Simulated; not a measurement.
# NiF2: two electronic states of one cell, part 2 of 2

An SCF can end in more than one state. Here NiF2, a database structure at a slightly changed volume, is run from each state found earlier: which lies lowest, and what else changes?

DFT, PBE, with U_eff = 4.29 eV on Ni d, plane waves, PAW.

## 4. Run from state B

input.yaml

```yaml
crystal:
  lattice:
    - [4.61815105, 0.0, 0.0]
    - [0.0, 4.61815105, 0.0]
    - [0.0, 0.0, 3.06281006]
  atoms:
    - { symbol: Ni, position: [0.0, 0.0, 0.0], spin: 2.0 }
    - { symbol: Ni, position: [0.5, 0.5, 0.5], spin: -2.0 }
    - { symbol: F, position: [0.3012, 0.3012, 0.0], spin: 0.0 }
    - { symbol: F, position: [0.1988, 0.8012, 0.5], spin: 0.0 }
    - { symbol: F, position: [0.6988, 0.6988, 0.0], spin: 0.0 }
    - { symbol: F, position: [0.8012, 0.1988, 0.5], spin: 0.0 }
kpoints:
  mp_grid: { grid: [4, 4, 6], shift: [0.0, 0.0, 0.5] }
  band_path:
    path:
      - [0.0, 0.0, 0.0]
      - [0.0, 0.5, 0.0]
      - [0.5, 0.5, 0.0]
      - [0.0, 0.0, 0.0]
      - [0.0, 0.0, 0.5]
      - [0.0, 0.5, 0.5]
      - [0.5, 0.5, 0.5]
      - [0.0, 0.0, 0.5]
    npoints: 7
magnetization:
  spin_polarized: true
scf:
  occupations: { method: fermi_dirac }
  lower_state_search: "off"
  max_iter: 200
hamiltonian:
  pseudopotentials: { kind: paw }
  xc: pbe
  hubbard:
    projectors: all-electron-ortho-atomic
    sites: [{ species: Ni, l: d, u_eff: 4.29 }]
basis:
  ecutwfc: 420
  fft_grid_basis: typed
output:
  forces: true
  stress: true
  eigenvalues: true
  bader: true
  populations: true
  elf: true
  write_potential: true
  volumetric_format: npy
  dos:
    e_range: [-12, 8]
    de: 0.05
    projected: { site_lists: { F: [F], Ni: [Ni] } }
checkpoint:
  read: saved_state
```

What it wrote:

```text
Warning: checkpoint.read: basis.xc_grid differs: saved 1, current 2 (points along each axis for each point of the dense box; where the key is left out runs that use forces, runs that use the stress, dielectric runs by a finite field, finite-displacement phonons, runs of phonons.displacement_patterns under a GGA or a meta-GGA, phonons by method: dfpt, dielectric runs by the response, runs on support functions, runs on PAW files under a meta-GGA or a hybrid on one, runs at kind: all_electron or under a hybrid on a GGA, runs under a text's formulas of a gradient, and runs on PAW files that evaluate rPW86 or Becke's exchange or LYP's correlation can take a finer level, which can go by the root key accuracy; a number is taken as typed: the saved number, typed, holds this deck to the state's level, where the deck is accepted there); the SCF iterates at this deck's level from the saved density; a trajectory continued from that state goes on on another energy surface; basis.xc_grid: 1, typed and accepted, keeps it on the saved one
Warning: RAYON_NUM_THREADS=1 ignored (pool sized by the plan → 1); use --threads N
Ni: projections on atomic orbitals take those of the free atom [Ne] 3s2 3p6 3d8 4s2, of charge +0.00 (hamiltonian.pseudopotentials.projection_atoms); the dataset's partial waves leave at most 1.6e-6 of an orbital's norm unspanned inside its sphere
F: projections on atomic orbitals take those of the free atom [He] 2s2 2p5, of charge +0.00 (hamiltonian.pseudopotentials.projection_atoms); the dataset's partial waves leave at most 1.6e-8 of an orbital's norm unspanned inside its sphere
Engine: dft, x86_64-unknown-linux-gnu
Pseudopotentials: kind: paw
Pseudopotential: Ni, paw, valence charge 18, recommended cutoff 420 eV (normal), Ni.paw
Pseudopotential: F, paw, valence charge 7, recommended cutoff 420 eV (normal), F.paw
Functional definition: PBE
  parameter kappa = 0.804
  parameter beta = 0.06672455060314922
  exchange = pbe_x(kappa = kappa, mu = beta*pi^2/3)
  correlation = pbe_c(beta = beta)
Crystal: 6 atoms, lattice volume = 65.322 Å³
Basis set: ecut = 420 eV, 1259 PW (Γ), exchange–correlation on 64×64×48 points (8 copies of the dense FFT grid, shifted against one another)
Bands: 41, of which v1, the nominal top of the filled ones, is band 32 counted from 1 (31 counted from 0)
Symmetry: 8 space group operations
Space group: Cmmm (ITA 65), of the structure as read, at distance tolerance 4.0e-5 Å
Magnetic group: BNS 136.498 (UNI 1158), of the structure as read, at distance tolerance 4.0e-5 Å
k-points: 21 of 96
Non-local potential: Ni, projectors of the file, l = 0: 3, l = 1: 2, l = 2: 3, l = 3: 1
Non-local potential: F, projectors of the file, l = 0: 2, l = 1: 2, l = 2: 1
PAW form: soft (Blöchl's): semilocal exchange-correlation on the pseudo side does not see the compensation charge
PAW one-centre angular grid: Ni, 590 points (default); XC on 64 Gauss nodes
PAW one-centre angular grid: F, 110 points (default); XC on 64 Gauss nodes
Initial density: read from a saved state, or passed on in memory by an earlier SCF of this step, an earlier step, the calling program or the single point that the run made first
Starting moments: Σ|m| = 4 μB on 2 of 6 sites; this step starts from the density that it was given
Initial wavefunctions: pseudopotential atomic-orbital guess
Functional: x = pbe(κ = 0.804, μ = 0.2195149727645171), c = pbe(β = 0.06672455060314922)
iter 1 solved again at ethr=1.14e-4 eV; its pass at ethr=3.10e-3 eV (dr2=7.29e-2 eV) is discarded
SCF iter   1: F=—  HF=-14909.176480 eV  |F-HF|=—  |Δ(HF+E_count)|=         —  Δρ=3.09e-2 (↑3.09e-2 ↓3.07e-2)  dr2=7.31e-2  dr2_m=2.78e-1  M=-0.000 μB ∫|m|=3.836 μB  β_m=1.00  ethr=1.14e-4  ⟨swp⟩=1.3  Hψ=7858  notcnv=0
preconditioner: auto → Resta (q_TF=auto, 2.719 Å⁻¹)  ε∞=4.7  [insulator: Δε(μ)=4.369 eV  Ē_g=16.454 eV  σ=0.100 eV  W_gap=1.00  n_scr=18 (ndim 8)  ℏωp=31.8 eV  f_vac=0.148  D(μ)=0.00/eV (n_scr^D=0)  ε∞_Penn≈4.7]
spin=Collinear: Resta preconditioning applied to the charge; magnetization (m = ρ↑ − ρ↓) channel mixes plain (no charge-response kernel on spin).
SCF iter   2: F=—  HF=-14910.377777 eV  |F-HF|=—  |Δ(HF+E_count)|=    1.20e0  Δρ=1.57e-2 (↑1.57e-2 ↓1.57e-2)  dr2=3.68e-2  dr2_m=9.41e-4  M=-0.000 μB ∫|m|=3.826 μB  β_m=1.00  ethr=1.14e-4  ⟨swp⟩=3.0  Hψ=3629  notcnv=0  defer=2
SCF iter   3: F=—  HF=-14910.817505 eV  |F-HF|=—  |Δ(HF+E_count)|=   4.40e-1  Δρ=2.28e-3 (↑2.28e-3 ↓2.28e-3)  dr2=1.25e-3  dr2_m=2.69e-5  M=0.000 μB ∫|m|=3.824 μB  β_m=1.00  ethr=5.74e-5  ⟨swp⟩=2.2  Hψ=3044  notcnv=0  defer=2
SCF iter   4: F=—  HF=-14910.836831 eV  |F-HF|=—  |Δ(HF+E_count)|=   1.93e-2  Δρ=5.15e-4 (↑5.09e-4 ↓5.15e-4)  dr2=2.31e-4  dr2_m=1.86e-6  M=-0.000 μB ∫|m|=3.824 μB  β_m=1.00  ethr=1.96e-6  ⟨swp⟩=2.0  Hψ=3107  notcnv=0  defer=7
SCF iter   5: F=—  HF=-14910.837296 eV  |F-HF|=—  |Δ(HF+E_count)|=   4.65e-4  Δρ=1.82e-4 (↑1.82e-4 ↓1.81e-4)  dr2=3.99e-5  dr2_m=1.11e-6  M=-0.000 μB ∫|m|=3.825 μB  β_m=1.00  ethr=3.62e-7  ⟨swp⟩=2.0  Hψ=2700  notcnv=0  defer=7
SCF iter   6: F=—  HF=-14910.837367 eV  |F-HF|=—  |Δ(HF+E_count)|=   7.10e-5  Δρ=1.05e-4 (↑1.05e-4 ↓1.05e-4)  dr2=2.00e-5  dr2_m=4.35e-8  M=-0.000 μB ∫|m|=3.824 μB  β_m=1.00  ethr=6.24e-8  ⟨swp⟩=2.0  Hψ=2003  notcnv=0  defer=9
SCF iter   7: F=—  HF=-14910.837392 eV  |F-HF|=—  |Δ(HF+E_count)|=   2.48e-5  Δρ=3.84e-5 (↑3.84e-5 ↓3.83e-5)  dr2=4.55e-6  dr2_m=2.07e-8  M=-0.000 μB ∫|m|=3.824 μB  β_m=0.30  ethr=3.13e-8  ⟨swp⟩=2.0  Hψ=2271  notcnv=0  defer=9
Mixer restart at iter 7: flushing history
spin-set hold released at iteration 7 (site moments contracting): the magnetisation degrees of freedom join the quasi-Newton model from the next iteration; the mixer history was flushed
SCF iter   8: F=—  HF=-14910.837393 eV  |F-HF|=—  |Δ(HF+E_count)|=   1.51e-6  Δρ=2.65e-5 (↑2.63e-5 ↓2.65e-5)  dr2=2.61e-6  dr2_m=2.76e-8  M=-0.000 μB ∫|m|=3.824 μB  β_m=0.65  ethr=7.11e-9  ⟨swp⟩=1.0  Hψ=1711  notcnv=0  defer=9
SCF iter   9: F=—  HF=-14910.837397 eV  |F-HF|=—  |Δ(HF+E_count)|=   3.34e-6  Δρ=1.29e-5 (↑1.19e-5 ↓1.29e-5)  dr2=5.30e-7  dr2_m=9.64e-9  M=-0.000 μB ∫|m|=3.824 μB  β_m=0.74  ethr=4.07e-9  ⟨swp⟩=2.0  Hψ=2279  notcnv=0  defer=9
iter 10 met the thresholds in force, and the SCF goes on: an eigenvalue changes by 0.33 meV, over its tolerance of 0.07 meV (output.eigenvalues, Limitations)
SCF iter  10: F=-14910.837397 eV  HF=-14910.837397 eV  |F-HF|=9.37e-9  |Δ(HF+E_count)|=   5.16e-7  Δρ=4.24e-6 (↑2.92e-6 ↓4.24e-6)  dr2=1.22e-8  dr2_m=3.82e-9  M=0.000 μB ∫|m|=3.824 μB  β_m=0.87  ethr=1.56e-10  ⟨swp⟩=6.6  Hψ=11088  notcnv=0
iter 11 met the thresholds in force, and the SCF goes on: an eigenvalue changes by 0.78 meV, over its tolerance of 0.50 meV (output.eigenvalues, Limitations)
SCF iter  11: F=-14910.837397 eV  HF=-14910.837397 eV  |F-HF|=2.18e-8  |Δ(HF+E_count)|=   2.16e-8  Δρ=4.10e-6 (↑4.10e-6 ↓3.51e-6)  dr2=1.97e-8  dr2_m=6.55e-10  M=-0.000 μB ∫|m|=3.824 μB  β_m=1.00  ethr=1.91e-11  ⟨swp⟩=5.0  Hψ=10089  notcnv=0
Mixer restart at iter 11: flushing history
SCF iter  12: F=-14910.837397 eV  HF=-14910.837397 eV  |F-HF|=1.50e-7  |Δ(HF+E_count)|=   3.58e-8  Δρ=9.68e-6 (↑9.68e-6 ↓8.54e-6)  dr2=1.28e-7  dr2_m=9.54e-10  M=0.000 μB ∫|m|=3.824 μB  β_m=1.00  ethr=1.91e-11  ⟨swp⟩=2.6  Hψ=3165  notcnv=0  κ⁻¹=1.0e0(r=1)
SCF iter  13: F=-14910.837397 eV  HF=-14910.837397 eV  |F-HF|=4.15e-10  |Δ(HF+E_count)|=   4.13e-8  Δρ=6.38e-7 (↑6.38e-7 ↓5.62e-7)  dr2=5.04e-10  dr2_m=3.22e-11  M=-0.000 μB ∫|m|=3.824 μB  ethr=1.91e-11  ⟨swp⟩=5.0  Hψ=10123  notcnv=0
the search or the solves at the SCF's close seem to have found levels that the self-consistency loop had missed (the run counts 1). By its estimate they hold under 1e-12 electrons; where the run keeps them, the occupations were computed again with them
SCF 1 converged in 13 iterations: F = -14910.837397 eV  dr2 = 5.04e-10
NSCF: frozen V_eff on 50 k-points
SCF converged after 13 iterations
an eigenvalue changed by more than its tolerance at an iteration that met the thresholds in force, so the SCF went on 2 times, its first undamped step at iteration 11: the last check found none over its tolerance
Magnetization: -0.0000 μB (32.0000 up, 32.0000 down)
Absolute magnetization: 3.8255 μB (∫|ρ↑−ρ↓|, with the PAW one-centre terms)
Spin contamination: 1.9727 ħ² per cell (⟨S²⟩ above its minimum at these occupations)
Per-site moments (μB) at R_I (Å): [(1.7064232820861196, 0.8114505368544555), (-1.7064237715722919, 0.8114505368544555), (-0.030827015604157765, 0.8114505368544555), (0.03082731706801523, 0.8114505368544555), (-0.030827015604157872, 0.8114505368544555), (0.030827317068015104, 0.8114505368544555)]
Free energy (F): -14910.837397 eV
Harris-Foulkes:  -14910.837397 eV  (|F-HF|=4.15e-10)
Internal energy: -14910.837397 eV  (E = F + TS)
E sigma→0 (E₀):  -14910.837397 eV
Fermi energy:    7.874750 eV
--- Per-component energies (eV) ---
  E_band       = -1066.199479
  E_kinetic    = 1373.797919
  E_local      = -11202.450690  (includes V_loc(G=0)·N_el)
  E_nonlocal   = 1582.575240
  E_hartree    = 4576.314763
  E_xc         = -481.363091
  E_vxc        = -617.836859  (∫ρ·V_xc dr)
  E_hubbard    = 0.950279  (on-site DFT+U / exact-exchange correction)
  E_vhub       = -33.349683  (the Hubbard potential's part of the band-sum identity)
  E_paw        = -4067.816978  (= ΣΔE_a)
  E_vpaw       = -1321.573712  (= ΣTr[D̂ρ^β])
  E_aug_tail   = 0.009347  (compensation charges beyond the density's cutoff)
  E_ewald      = -6692.854186
  E_smearing   = -0.000000  (= −TS)
  E_closure    = 0.000000  (closes the sum)
  Σ components = -14910.837397   (vs F -14910.837397, Δ=0.00e0)
--- Forces (eV/Å), atoms counted from 1 ---
  atom   1  Ni     0.00000000     0.00000000     0.00000000
  atom   2  Ni     0.00000000     0.00000000     0.00000000
  atom   3  F      0.08200187     0.08200187     0.00000000
  atom   4  F     -0.08200414     0.08200414     0.00000000
  atom   5  F     -0.08200187    -0.08200187     0.00000000
  atom   6  F      0.08200414    -0.08200414     0.00000000
  max |Σ_I F_I| component: 1.39e-17 eV/Å
--- Stress (GPa, compression-positive) ---
        9.212533      -0.000014       0.000000
       -0.000014       9.212533       0.000000
        0.000000       0.000000       8.900336
  P = ⅓ Tr σ = 9.1085 GPa (91.085 kbar)
--- Band table (eV; the first three rows and the last of 42) ---
  k-point 0 ↑: bands = ["-97.1218", "-94.8489", "-57.5867", "-57.4646", "-57.4387", "-55.3220", "-55.2622", "-55.2528", "-16.3362", "-15.5448", "-15.5046", "-15.4796", "-0.5199", "0.1987", "0.3801", "0.9997", "2.0457", "2.2865", "2.3330", "2.4520", "3.1266", "3.6409", "3.6582", "3.6821", "3.7058", "3.9313", "4.2304", "4.4189", "4.4921", "5.3115", "5.3957", "5.7065", "10.4621", "10.4832", "11.0120", "16.6463", "16.7497", "17.6634", "19.9388", "20.6829", "21.3817"]
  k-point 1 ↑: bands = ["-97.1216", "-94.8486", "-57.5912", "-57.4643", "-57.4381", "-55.3272", "-55.2616", "-55.2525", "-16.1471", "-15.5579", "-15.5290", "-15.4497", "-0.1636", "0.4340", "0.4786", "1.4014", "1.5760", "1.6436", "2.2981", "2.6330", "2.6420", "2.8853", "3.2615", "3.5765", "3.7570", "4.0593", "4.3154", "4.5571", "4.8294", "5.1912", "5.2461", "5.3047", "10.2893", "10.3768", "12.5670", "17.7911", "18.0135", "18.1183", "20.1461", "20.1935", "20.6478"]
  k-point 2 ↑: bands = ["-97.1214", "-94.8484", "-57.5956", "-57.4640", "-57.4376", "-55.3324", "-55.2610", "-55.2522", "-15.8692", "-15.6387", "-15.5701", "-15.4199", "0.0218", "0.8512", "0.8722", "1.2433", "1.4153", "1.5537", "1.8272", "2.0904", "2.5791", "3.0090", "3.0762", "3.1186", "3.4869", "4.3611", "4.4133", "4.6668", "4.7601", "4.8589", "5.0475", "5.3388", "10.2152", "10.2871", "14.7434", "16.8764", "19.2735", "19.6848", "19.7379", "19.7762", "20.8149"]
  k-point 20 ↓: bands = ["-97.1214", "-94.8484", "-57.5956", "-57.4640", "-57.4376", "-55.3324", "-55.2610", "-55.2522", "-15.7191", "-15.6916", "-15.6156", "-15.4621", "0.0634", "0.3598", "0.6417", "0.7981", "0.7985", "1.3623", "2.3673", "2.6167", "2.7310", "3.2782", "3.4999", "3.5897", "3.6394", "4.4080", "4.4845", "4.5094", "4.7242", "4.9598", "5.0109", "5.2727", "10.1997", "10.4273", "16.0078", "16.3089", "17.7978", "17.8070", "19.4161", "19.4991", "19.6965"]
Occupation matrices written to <dir>
--- Löwdin populations: 6 sites ---
  site symbol       q [e]    m [muB]
     0     Ni     16.6406     1.7387
     1     Ni     16.6406    -1.7387
     2      F      7.6316    -0.0382
     3      F      7.6316     0.0382
     4      F      7.6316    -0.0382
     5      F      7.6316     0.0382
  spilling = 0.003008 (of n_electrons = 64.000000)
--- Bader charges: 6 sites ---
  site symbol  charge [e]  shift [e]    m [muB]
     0     Ni      1.4496     0.0066     1.7638
     1     Ni      1.4496     0.0066    -1.7638
     2      F     -0.7248     0.0033    -0.0342
     3      F     -0.7248     0.0033     0.0342
     4      F     -0.7248     0.0033    -0.0342
     5      F     -0.7248     0.0033     0.0342
  estimated error of the sums over rays = 2.0e-4 e
```

Run time: 55 s. Hardware: 1 thread of an x86-64 CPU, shared host; peak memory 0.55 GiB.

## 5. What state B looks like

States per cell by energy window, from dos.tsv and pdos.tsv (tetrahedra; eV from the Fermi level):

```csv
from,to,total,up,down,F p,Ni s,Ni d
-8.0,-7.0,5.48,2.74,2.74,3.15,0.21,2.07
-7.0,-6.0,4.85,2.42,2.42,3.29,0.10,1.40
-6.0,-5.0,6.98,3.49,3.49,5.16,0.07,1.68
-5.0,-4.0,7.68,3.84,3.84,3.88,0.03,3.71
-4.0,-3.0,8.41,4.21,4.21,4.27,0.03,4.04
-3.0,-2.0,6.09,3.05,3.05,2.74,0.02,3.29
-2.0,-1.0,0.00,0.00,0.00,0.00,0.00,0.00
-1.0,0.0,0.00,0.00,0.00,0.00,0.00,0.00
0.0,1.0,0.00,0.00,0.00,0.00,0.00,0.00
1.0,2.0,0.00,0.00,0.00,0.00,0.00,0.00
2.0,3.0,4.00,2.00,2.00,0.43,0.03,3.46
3.0,4.0,0.07,0.03,0.03,0.00,0.05,0.00
4.0,5.0,0.27,0.13,0.13,0.03,0.19,0.00
5.0,6.0,0.47,0.24,0.24,0.06,0.34,0.01
6.0,7.0,0.81,0.40,0.40,0.10,0.57,0.01
7.0,8.0,1.21,0.61,0.61,0.14,0.83,0.01
```

By element, from the tables in the log (a charge is positive for electrons lost): Löwdin charges also hold the electrons that the projection spills.

```csv
element,atoms,Bader charge (e),Bader volume (Å³),Löwdin charge (e),"Bader moment, size (μB)"
Ni,2,+1.45,8.8,+1.36,1.76
F,4,-0.72,11.9,-0.63,0.03
```

Löwdin charges rest on a small set of atomic orbitals that misses 0.3 % of the electrons, so they need not add up to the cell's charge and can differ from Bader's even in sign.

Occupation eigenvalues of the Hubbard shells:

```csv
atom,shell,spin,eigenvalues
Ni1,d,up,0.99 1.00 1.00 1.00 1.00
Ni1,d,down,0.11 0.12 1.00 1.00 1.00
Ni2,d,up,0.11 0.12 1.00 1.00 1.00
Ni2,d,down,0.99 1.00 1.00 1.00 1.00
```

The main site moments: Ni1 up, Ni2 down.

## 6. Comparison

What follows sums up all 2 parts.

```csv
state,free energy (meV/atom),largest site moment (μB),size of the net moment (μB/cell),gap (eV),pressure (GPa),largest force (eV/Å),SCF cycles
A,9.9,1.73,4.00,3.61,9.5,0.14,10
B,0.0,1.71,0.00,4.18,9.1,0.12,13
```

**Reading.** State B lies lowest, 9.9 meV per atom under state A. Gaps that take in a band path and gaps read on the mesh alone aren't sampled alike. Every run converged, so convergence alone does not show that a state is the lowest.

Keep in mind: gaps of Fe, Co and Ni magnets can come out low on these datasets.
